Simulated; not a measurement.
## Polymorphs of P₂Pd

The calculation used an electronic-structure code, DFT PBE, scalar-relativistic, plane waves, PAW. Settings: cutoff 420 eV, Γ-centred meshes no coarser than 0.19 Å⁻¹ for metals and 0.3 Å⁻¹ for insulators (2π included), Gaussian smearing.

These are static lattice energies at zero pressure. The comparison covers the computed candidates alone. For metals, differences of a few meV/atom aren't resolved. No run is spin-polarised.

```
#            started from       space group  atoms  V (Å³/atom)  ΔE (meV/atom)  gap on mesh (eV)  rattle test
1           database cell     C2/c (No. 15)      6         17.1              0              0.40            -
2          a rattled cell        P1 (No. 1)      6         18.2            320              0.00            -
3           fluorite type   Fm-3m (No. 225)      3         16.8            431              0.00            -
4     Cu2Sb type, changed  P4/nmm (No. 129)      6         15.8            523              0.00            -
5  beta-cristobalite type   Fd-3m (No. 227)      6         46.6           1504              0.00  falls lower
```

The lowest structure: Space group C2/c (No. 15), monoclinic, a = 6.943 Å, b = 5.892 Å, c = 5.911 Å, β = 121.7°. P is coordinated by 2 P at 2.23–2.24 Å and 2 Pd at 2.36 Å; Pd has 4 P at 2.36 Å. Its energy against the elements is -0.465 eV/atom. Energies over the elements count from the lowest elemental structures computed at the same level, with no empirical corrections.

```
P Pd
1.0
     3.47154   -2.94619    0.00000
     3.47154    2.94619    0.00000
    -3.11018    0.00000    5.02618
P Pd
4 2
Direct
  0.06229 0.30984 0.33345
  0.69016 0.93771 0.16655
  0.30984 0.06229 0.83345
  0.93771 0.69016 0.66655
  0.50000 0.00000 0.50000
  0.00000 0.50000 0.00000
```

The second: Space group P1 (No. 1), triclinic, a = 4.289 Å, b = 4.938 Å, c = 5.398 Å, α = 101.7°, β = 102.1°, γ = 93.1°. Around P on Wyckoff site a (1 atom of the primitive cell) lie 3 P at 2.19–2.27 Å and 1 Pd at 2.37 Å; P on Wyckoff site a (1 atom of the primitive cell) has 2 P at 2.22–2.24 Å and 2 Pd at 2.34–2.46 Å; P on Wyckoff site a (1 atom of the primitive cell) is coordinated by 2 P at 2.19–2.22 Å and 2 Pd at 2.32–2.35 Å; P on Wyckoff site a (1 atom of the primitive cell) has 1 P at 2.27 Å, 1 Pd at 2.34 Å and 2 Pd at 2.53–2.54 Å.

Cost: 9 of the runs behind this took 4.3 s to 6.9 min of wall time each (median 22 s), on 1 to 2 threads of various Arm Neoverse and Intel Xeon processors (where recorded). Launch command of the longest: `dft run input.yaml --threads 1 --pin off --max-ram 2560MiB --backend cpu --events-out ev --progress --plain --runs-dir out`. Some hosts were shared with other jobs. The program was a development build.
